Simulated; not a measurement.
Trial structures of CaO

CaO was placed in 14 structures, taken from a database of computed structures, borrowed from other compounds or built from prototypes, and relaxed with PBEsol and then r2SCAN+rVV10, symmetry kept. Energies are static, from a final single point; gaps are the least over its mesh and special points. Computed values for non-magnetic cells; some structures come from databases, others from prototypes and may be hypothetical.

```json
{"start": "4H polytype", "ends in": "P6_3mc", "volume (Å³/atom)": "17.49", "energy, r2SCAN+rVV10 (meV/atom)": "255", "gap, r2SCAN+rVV10 (eV)": "3.79", "shaken (PBEsol)": "returns (16 atoms)"}
{"start": "h-MgO type", "ends in": "P6_3/mmc", "volume (Å³/atom)": "16.23", "energy, r2SCAN+rVV10 (meV/atom)": "121", "gap, r2SCAN+rVV10 (eV)": "3.56", "shaken (PBEsol)": "returns (16 atoms)"}
{"start": "CsCl type (No. 221)", "ends in": "Pm-3m", "volume (Å³/atom)": "12.10", "energy, r2SCAN+rVV10 (meV/atom)": "461", "gap, r2SCAN+rVV10 (eV)": "3.25", "shaken (PBEsol)": "falls 461 meV"}
{"start": "CsCl type", "ends in": "Pm-3m", "volume (Å³/atom)": "12.10", "energy, r2SCAN+rVV10 (meV/atom)": "461", "gap, r2SCAN+rVV10 (eV)": "3.25", "shaken (PBEsol)": "falls 461 meV"}
{"start": "BeS type (No. 216)", "ends in": "F-43m", "volume (Å³/atom)": "17.56", "energy, r2SCAN+rVV10 (meV/atom)": "278", "gap, r2SCAN+rVV10 (eV)": "3.70", "shaken (PBEsol)": "returns (16 atoms)"}
{"start": "rocksalt", "ends in": "Fm-3m", "volume (Å³/atom)": "13.65", "energy, r2SCAN+rVV10 (meV/atom)": "0", "gap, r2SCAN+rVV10 (eV)": "4.16", "shaken (PBEsol)": "returns (16 atoms)"}
{"start": "TlCl type (No. 63)", "ends in": "Cmcm", "volume (Å³/atom)": "14.11", "energy, r2SCAN+rVV10 (meV/atom)": "237", "gap, r2SCAN+rVV10 (eV)": "4.19", "shaken (PBEsol)": "falls 216 meV"}
{"start": "FeSi type (No. 198)", "ends in": "Fm-3m", "volume (Å³/atom)": "13.65", "energy, r2SCAN+rVV10 (meV/atom)": "0", "gap, r2SCAN+rVV10 (eV)": "4.16", "shaken (PBEsol)": "returns (16 atoms)"}
{"start": "NiAs type", "ends in": "P6_3/mmc", "volume (Å³/atom)": "13.74", "energy, r2SCAN+rVV10 (meV/atom)": "166", "gap, r2SCAN+rVV10 (eV)": "4.39", "shaken (PBEsol)": "returns (16 atoms)"}
{"start": "wurtzite", "ends in": "P6_3/mmc", "volume (Å³/atom)": "16.23", "energy, r2SCAN+rVV10 (meV/atom)": "121", "gap, r2SCAN+rVV10 (eV)": "3.56", "shaken (PBEsol)": "returns (16 atoms)"}
{"start": "BN type (No. 160)", "ends in": "F-43m", "volume (Å³/atom)": "17.56", "energy, r2SCAN+rVV10 (meV/atom)": "278", "gap, r2SCAN+rVV10 (eV)": "3.70", "shaken (PBEsol)": "returns (16 atoms)"}
{"start": "database cell Fm-3m (2 atoms)", "ends in": "Fm-3m", "volume (Å³/atom)": "13.65", "energy, r2SCAN+rVV10 (meV/atom)": "0", "gap, r2SCAN+rVV10 (eV)": "4.16", "shaken (PBEsol)": "returns (16 atoms)"}
{"start": "zincblende", "ends in": "F-43m", "volume (Å³/atom)": "17.56", "energy, r2SCAN+rVV10 (meV/atom)": "278", "gap, r2SCAN+rVV10 (eV)": "3.70", "shaken (PBEsol)": "returns (16 atoms)"}
{"start": "BeO type (No. 186)", "ends in": "P6_3/mmc", "volume (Å³/atom)": "16.23", "energy, r2SCAN+rVV10 (meV/atom)": "121", "gap, r2SCAN+rVV10 (eV)": "3.56", "shaken (PBEsol)": "returns (16 atoms)"}
```
Energies count from the lowest cell; the last column tells what a randomly displaced small cell does when relaxed without symmetry, which tests only the distortions that fit it.

Of the symmetric cells the lowest is the one started from database cell Fm-3m (2 atoms), which ends in Fm-3m (No. 225), 121 meV an atom below the next (h-MgO type). With PBEsol some shaken cells land within 15 meV an atom of the lowest symmetric one. Other structures, not tried here, could lie lower.

The start from rocksalt, FeSi type (No. 198) relaxes into the same structure as database cell Fm-3m (2 atoms). The start from wurtzite, BeO type (No. 186) relaxes into the same structure as h-MgO type. The start from zincblende, BN type (No. 160) relaxes into the same structure as BeS type (No. 216). The start from CsCl type (No. 221) relaxes into the same structure as CsCl type. The falls are PBEsol's, in meV an atom on the shaken cell's own mesh; a cell that falls isn't a minimum, and its place in the table may change once it distorts.

The cells in order of energy (the first three):
- database cell Fm-3m (2 atoms): Fm-3m, 13.65 Å³ an atom. Ca has 6 O at 2.39 Å; O has 6 Ca at 2.39 Å.
- h-MgO type: P6_3/mmc, 16.23 Å³ an atom. Ca has 5 O at 2.29–2.38 Å; O has 5 Ca at 2.29–2.38 Å.
- NiAs type: P6_3/mmc, 13.74 Å³ an atom. Around Ca lie 6 O at 2.40 Å; around O lie 6 Ca at 2.40 Å.

The lowest symmetric cell:
```xyz
2
Lattice="0.0000 2.3900 2.3900 2.3900 0.0000 2.3900 2.3900 2.3900 0.0000" Properties=species:S:1:pos:R:3 pbc="T T T"
Ca    0.0000    0.0000    0.0000
O     2.3900    2.3900    2.3900
```

Wall time of the runs: r2SCAN+rVV10 single point (14 runs, 2 to 8 atoms), 1.7 to 28 s each on 2 threads; r2SCAN+rVV10 relaxation (14 runs, 2 to 8 atoms), 3.6 to 57 s each on 2 threads; PBEsol relaxation (28 runs, 2 to 16 atoms), 1.7 s to 8.2 min each on 2 threads, plus one NVIDIA H100 GPU for 14 of the runs. They ran on 2 threads of AMD EPYC 7R13 (Zen 3), plus one NVIDIA H100 GPU for 14 of the runs. The times give a sense of scale, and aren't a controlled comparison. The hosts were shared, and the program was a development build.
